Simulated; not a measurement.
# Te₂Rh: axial (c/a) deformation path

Method: DFT LDA, scalar-relativistic, plane waves, PAW. Settings: plane waves to 420 eV, k-mesh 15×15×10 (Γ-centred), Gaussian smearing 0.15 eV. No spin polarisation. Energies are free energies at this smearing, counted from the undisturbed cell; pressure is positive in compression.

Zero of the scan (as given, not relaxed at this level; it stands at -2.9 GPa, and it needn't be the usual structure):

```
CELL_PARAMETERS angstrom
3.92000 0.00000 0.00000
-1.96000 3.39482 0.00000
0.00000 0.00000 5.41000
ATOMIC_POSITIONS crystal
Te 0.33333 0.66667 0.25000
Te 0.66667 0.33333 0.75000
Rh 0.00000 0.00000 0.00000
```

At fixed volume and fractional coordinates, lengths along (0.000, 0.000, 1.000) are scaled against those across it; ρ is that ratio over its starting value. The cell is metallic on the mesh throughout.

```
    ρ  ΔE (meV/atom)
0.850           66.9
0.920           17.8
0.960            4.4
1.000            0.0
1.100           21.7
1.200           74.9
```

Task: Predict the pressure (GPa) at each point.

Result:
| ρ | pressure (GPa) |
| --- | --- |
| 0.850 | -5.7 |
| 0.920 | -4.4 |
| 0.960 | -3.7 |
| 1.000 | -2.9 |
| 1.100 | -1.2 |
| 1.200 | 0.1 |

Cost: 6 of the runs behind this (LDA single point; inputs of 3 atoms) took 13 to 18 s of wall time each (median 14 s), on one thread (processor not recorded). The program was a development build.
